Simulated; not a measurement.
# CaPtO3: a short molecular-dynamics run

What does CaPtO3 do over 30 steps of 1 fs under a Langevin thermostat at 2000 K? The cell is a database structure of 10 atoms, taken as it stands, without a relaxation.

Method: DFT PBE, plane waves, PAW, scalar-relativistic, no spin polarisation.

The cell holds 10 atoms (Ca2O6Pt2): a = 3.101 Å, b = 5.159 Å, c = 7.293 Å, α = 90.00°, β = 90.00°, γ = 72.51°.

Structure file:

```xyz
10
Lattice="3.1006 0.0000 0.0000 1.5503 -4.9201 0.0000 0.0000 0.0000 -7.2927" Properties=species:S:1:pos:R:3 pbc="T T T"
O     3.1006   -0.8266   -5.4695
O     1.5503   -4.0935   -1.8232
Ca    1.5503   -2.4522   -5.4695
Ca    3.1006   -2.4679   -1.8232
O     3.1006   -3.6950   -6.9667
O     1.5503   -1.2251   -3.3204
O     1.5503   -1.2251   -0.3260
O     3.1006   -3.6950   -3.9723
Pt    0.0000    0.0000    0.0000
Pt    0.0000    0.0000   -3.6464
```

The structure above is the start of the run; the results belong to its end.

| quantity | value |
| --- | --- |
| length | 30 steps of 1 fs |
| temperature, first and last step | 1800 and 1194 K |
| temperature, second half | mean 944 K, from 699 to 1247 K |
| potential energy, second half | +154 meV/atom from the start |
| mean square displacement, second half | O 0.053, Ca 0.034, Pt 0.004 Å² |

What this shows: Against a set 2000 K the second half averages 944 K, going from 770 to 1194 K over that half; 154 meV/atom has gone into potential energy, and a thermostat that acts over some 100 fs has not made it up in 30 fs. The farthest move is 0.35 Å, against a mean nearest distance of 2.0 Å at the start: no atom has changed site so far. 30 fs on 10 atoms is far too short and small for converged averages.

**Question.** Which input and command would start the first run of this session?

A: The one that was run. It is one of several that fit.

input.yaml

```yaml
crystal:
  lattice:
    - [3.100588, 0.0, 0.0]
    - [1.550294, -4.920118, 0.0]
    - [0.0, 0.0, -7.292715]
  atoms:
    - { symbol: O, position: [0.916, 0.168, 0.75] }
    - { symbol: O, position: [0.084, 0.832, 0.25] }
    - { symbol: Ca, position: [0.2508, 0.4984, 0.75] }
    - { symbol: Ca, position: [0.7492, 0.5016, 0.25] }
    - { symbol: O, position: [0.6245, 0.751, 0.9553] }
    - { symbol: O, position: [0.3755, 0.249, 0.4553] }
    - { symbol: O, position: [0.3755, 0.249, 0.0447] }
    - { symbol: O, position: [0.6245, 0.751, 0.5447] }
    - { symbol: Pt, position: [0.0, 0.0, 0.0] }
    - { symbol: Pt, position: [0.0, 0.0, 0.5] }
kpoints:
  mp_grid: { grid: [5, 3, 2] }
magnetization:
  spin_polarized: false
scf:
  occupations: { method: cold, width: 0.15 }
hamiltonian:
  pseudopotentials: { kind: paw }
  xc: pbe
basis:
  ecutwfc: 420
md:
  timestep: 1.0
  n_steps: 30
  ensemble: nvt_langevin
  temperature: 2000.0
  initial_velocities: maxwell_boltzmann
  seed: 884393
```

Run with:

```console
$ dft run input.yaml --threads 2 --pin off --max-ram 2560MiB --backend cpu --events-out ev --progress --plain --runs-dir out
```

Timing: the run behind this (10 atoms in its input) needed 84 s (wall time) on 2 threads of Intel Xeon 6975P-C (Granite Rapids). The host was shared, and the program was a development build.
